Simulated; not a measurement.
Theory: DFT PBE, scalar-relativistic, plane waves, PAW. All cells share a 420 eV cutoff and Γ-centred k meshes spaced at most about 0.3 Å⁻¹ (about 0.25 or finer for metals, 2π included). No spin polarisation.

All energies are static (0 K, no zero-point motion).

Two forms of Be2B were relaxed alike.

1.

```cif
data_structure
_symmetry_space_group_name_H-M 'P1'
_symmetry_Int_Tables_number 1
_cell_length_a 3.6433
_cell_length_b 5.3107
_cell_length_c 5.8751
_cell_angle_alpha 73.573
_cell_angle_beta 77.986
_cell_angle_gamma 73.041
_cell_volume 103.31
loop_
_atom_site_label
_atom_site_type_symbol
_atom_site_symmetry_multiplicity
_atom_site_Wyckoff_symbol
_atom_site_fract_x
_atom_site_fract_y
_atom_site_fract_z
_atom_site_occupancy
Be1 Be 1 a 0.67730 0.08946 0.39670 1
Be2 Be 1 a 0.47712 0.13870 0.77021 1
Be3 Be 1 a 0.82470 0.90252 0.11003 1
Be4 Be 1 a 0.01298 0.87577 0.73679 1
Be5 Be 1 a 0.29538 0.80727 0.38886 1
Be6 Be 1 a 0.44094 0.74854 0.99006 1
Be7 Be 1 a 0.20134 0.18386 0.12637 1
Be8 Be 1 a 0.06007 0.25482 0.51198 1
B1 B 1 a 0.00505 0.57642 0.98465 1
B2 B 1 a 0.50355 0.41879 0.50528 1
B3 B 1 a 0.75898 0.49003 0.24510 1
B4 B 1 a 0.24259 0.51381 0.73397 1
```

2.

```cif
data_structure
_symmetry_space_group_name_H-M 'Fm-3m'
_symmetry_Int_Tables_number 225
_cell_length_a 4.5693
_cell_length_b 4.5693
_cell_length_c 4.5693
_cell_angle_alpha 90.000
_cell_angle_beta 90.000
_cell_angle_gamma 90.000
_cell_volume 95.40
loop_
_atom_site_label
_atom_site_type_symbol
_atom_site_symmetry_multiplicity
_atom_site_Wyckoff_symbol
_atom_site_fract_x
_atom_site_fract_y
_atom_site_fract_z
_atom_site_occupancy
Be1 Be 8 c 0.25000 0.75000 0.75000 1
B1 B 4 a 0.00000 0.00000 0.00000 1
```

Question: Which form is favoured at zero pressure, and by what margin per atom?

Answer: Cell 2 is lower, by 152 meV/atom. Cell 1 has space group P1 (No. 1), 8.6 Å³/atom and no gap on its mesh; cell 2 has the anti-fluorite type, space group Fm-3m (No. 225), 7.9 Å³/atom and no gap. Counting B atoms around Be (those within 1.25 times the shortest such distance or 1.15 times the sum of covalent radii, 1.27 where that leaves under three; a plus sign parts nearer from farther groups; a slash parts the counts of unlike sites), cell 1 has Be 1+1/2/1+2/2+1/3/3+1 and cell 2 has Be 4. Cell 1 holds B–B chains (shortest 1.59 Å); in cell 2 the shortest B–B distance is 3.23 Å. The denser one is the lower, and pressure would at first widen the difference. Even the lower one lies +0.04 eV/atom against the reference forms of the elements (uncorrected), so neither is stable at this level. Origin: cell 1, invented, then shaken at random and relaxed again; cell 2, reached from a cell as deposited in COD, among other starts. Shaken at random and relaxed again, cell 2 came back. Checks on cell 2: no imaginary mode at Γ (other wave vectors untested).

Cells without such a test can be saddle points.
